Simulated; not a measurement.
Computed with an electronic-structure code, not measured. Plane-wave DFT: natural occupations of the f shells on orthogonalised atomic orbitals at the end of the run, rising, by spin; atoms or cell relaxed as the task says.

```
cell
1.0
     0.0000    0.0000   -8.0032
    -8.7782    0.0000    0.0000
     4.3891    7.6021    0.0000
Ho Eu Ag P
1 7 8 8
Direct
  0.0000 0.0000 0.0000
  0.0000 0.5000 0.0000
  0.0000 0.0000 0.5000
  0.0000 0.5000 0.5000
  0.5000 0.5000 0.0000
  0.5000 0.0000 0.0000
  0.5000 0.5000 0.5000
  0.5000 0.0000 0.5000
  0.2500 0.6667 0.3333
  0.2500 0.1667 0.3333
  0.2500 0.6667 0.8333
  0.2500 0.1667 0.8333
  0.7500 0.3333 0.1667
  0.7500 0.8333 0.1667
  0.7500 0.3333 0.6667
  0.7500 0.8333 0.6667
  0.7500 0.6667 0.3333
  0.7500 0.1667 0.3333
  0.7500 0.6667 0.8333
  0.7500 0.1667 0.8333
  0.2500 0.3333 0.1667
  0.2500 0.8333 0.1667
  0.2500 0.3333 0.6667
  0.2500 0.8333 0.6667
```

Starting moments (μB): Ho 4, Eu number 1 7.49, Eu number 2 7.49, Eu number 3 7.49, Eu number 4 7.49, Eu number 5 7.49, Eu number 6 7.49, Eu number 7 7.49; others 0.

- cell charge: 0 e
- spin: collinear
- scf start: searched state
- lower state search: off
- functional: PBE
- wave cutoff: 420 eV
- k mesh: 3, 3, 3
- k shift: 0, 0, 0 mesh steps
- gaussian smearing: 0.05 eV
- task: relax atoms

Results:

| shell atom | shell element | shell spin | shell occupation 1 (e) | shell occupation 2 (e) | shell occupation 3 (e) | shell occupation 4 (e) | shell occupation 5 (e) | shell occupation 6 (e) | shell occupation 7 (e) |
| --- | --- | --- | --- | --- | --- | --- | --- | --- | --- |
| 1 | Ho | up | 1 | 1 | 1 | 1 | 1 | 1 | 1 |
| 1 | Ho | down | 0 | 0.01 | 0.01 | 0.63 | 0.99 | 0.99 | 0.99 |

Caveats: 4f shell without a U, which puts 4f levels too near the Fermi level; occupations loosely converged; open f or d shells may hold a state above the lowest; the supercell is small; state may not be the lowest; a known weakness of the program can leave open 4f or 5f shells on a higher state.

Wall times: PBE cell relaxation (6 atoms), 20 s; PBE single point (24 atoms), 24 s; PBE relaxation (24 atoms), 7.1 min. They ran on 8 threads of Intel Xeon Platinum 8488C (Sapphire Rapids). Launch command: `dft run input.yaml --threads 8 --pin off --max-ram 14336MiB --backend cpu --events-out ev --progress --plain --runs-dir out`. The times give a sense of scale, and aren't a controlled comparison. The hosts were shared, so the times are rough. The program was a development build.
